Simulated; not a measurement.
# CrI2 (C2/m): U from its effects

Geometry: a structure from the Materials Project; nothing is relaxed.

Functional, mesh and filling: PBEsol, 6×6×3 k mesh, Fermi–Dirac smearing of 0.02 eV. PAW means the program on its default frozen-core files. Site moments are integrated in spheres about the atoms.

The run was typed so:

```yaml
crystal:
  lattice:
    - [3.935452, -1.973483, 0.0]
    - [3.935452, 1.973483, 0.0]
    - [-3.472495, 0.0, 7.313896]
  atoms:
    - { symbol: Cr, position: [0.0, 0.0, 0.0], spin: 3.0 }
    - { symbol: I, position: [0.276363, 0.276363, 0.776738] }
    - { symbol: I, position: [0.723637, 0.723637, 0.223262] }
magnetization:
  spin_polarized: true
kpoints:
  mp_grid: { grid: [6, 6, 3] }
scf:
  occupations: { method: fermi_dirac, width: 0.02 }
hamiltonian:
  xc: pbesol
  pseudopotentials: { kind: paw }
output:
  forces: true
  stress: true
  eigenvalues: true
  hubbard: { sites: [{ species: Cr, l: d }] }
  populations: true
```

Command: `dft run input.yaml --threads 2 --pin off --max-ram 6144MiB --backend cpu --events-out ev --progress --plain --runs-dir out`

Dudarev's effective U acts on Cr d (Löwdin-orthogonalised free-atom orbitals, fully localised double counting); a gap of 0 means a metal on this mesh, and without U the shell is counted on the orbitals of the PAW file, which can offset it. Some of the runs:

```json
{"U (eV)": "3", "largest site moment (μB)": "3.75", "gap (eV)": "1.03", "Cr d electrons": "4.75", "pressure (GPa)": "-0.6"}
{"U (eV)": "7", "largest site moment (μB)": "3.88", "gap (eV)": "1.26", "Cr d electrons": "4.69", "pressure (GPa)": "0.7"}
```

Another run of the series gave largest site moment (μB) = 3.70, gap (eV) = 0.77, Cr d electrons = 4.79, pressure (GPa) = -1.2. Which U did it use?
A. 0
B. 1.5
C. 4.5

B. U (eV) = 1.5.

The whole series:

```json
{"U (eV)": "0", "largest site moment (μB)": "3.63", "gap (eV)": "0.37", "Cr d electrons": "4.83", "pressure (GPa)": "-1.8"}
{"U (eV)": "1.5", "largest site moment (μB)": "3.70", "gap (eV)": "0.77", "Cr d electrons": "4.79", "pressure (GPa)": "-1.2"}
{"U (eV)": "3", "largest site moment (μB)": "3.75", "gap (eV)": "1.03", "Cr d electrons": "4.75", "pressure (GPa)": "-0.6"}
{"U (eV)": "4.5", "largest site moment (μB)": "3.81", "gap (eV)": "1.18", "Cr d electrons": "4.72", "pressure (GPa)": "-0.1"}
{"U (eV)": "7", "largest site moment (μB)": "3.88", "gap (eV)": "1.26", "Cr d electrons": "4.69", "pressure (GPa)": "0.7"}
```

The PAW files were made with PBE; the program remakes their cores once for the run's functional and then keeps them frozen. Spin–orbit coupling is left out although heavy atoms are present. These are results for the start and cell typed. The real compound can order otherwise, in a larger cell, or not at all, since semilocal functionals without spin fluctuations often overstate magnetism; near a collapse of the moment, mesh and smearing move it by tens of per cent.

Time and hardware: 5 timed runs behind this (inputs of 3 atoms) needed 8.8 to 52 s of wall time each (median 17 s), on 2 threads of Arm Neoverse V2. The hosts were shared, so the times are rough. The program was a development build.
